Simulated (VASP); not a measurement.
SrN2, 6 atoms in the cell. The structure is tetragonal, space group I4/mmm (No. 139). The conventional cell has a = 3.993 Å, b = 3.993 Å, c = 6.590 Å, α = 90.00°, β = 90.00°, γ = 90.00°. Around Sr (site symmetry 4/mmm) lie 10 N at 2.64 to 2.90 Å. N (site symmetry 4mm) has 1 N at 1.31 Å as nearest neighbours. The cell comes from a database or a generator and needn't be the stable form of this composition. The cell isn't the ideal one: volume scaled by 1.15.

```yaml
Program: VASP 6.6.1
Task: core levels
Functional: PBE
Dispersion: D3(BJ)
Potentials_or_basis: VASP PAW PBE potentials, release 64 (Sr_sv, N)
Cutoff: 500 eV
k_mesh: 7 × 7 × 4
Occupations: tetrahedron
Spin: no spin polarisation
Further_INCAR_settings: ALGO = Normal; EDIFF = 1e-06
```

Potentials or basis: VASP PAW PBE potentials, release 64 (Sr_sv, N).

Run with:

```sh
$ ase convert -i cif -o vasp SrN2.cif POSCAR
$ cat potpaw_PBE.64/Sr_sv/POTCAR potpaw_PBE.64/N/POTCAR > POTCAR
$ mpirun -np 1 vasp_std > vasp.out
```

Hardware: 1 thread of AMD EPYC 7R43 64-Core Processor (Zen 3), with other jobs on the host.

**Question.** Estimate the wall time of this run.

**Answer.** Run time: 83 s on 1 thread of AMD EPYC 7R43 64-Core Processor (Zen 3), on a shared host, peak memory 0.19 GiB. Counts: scf iterations 15, k points 30.
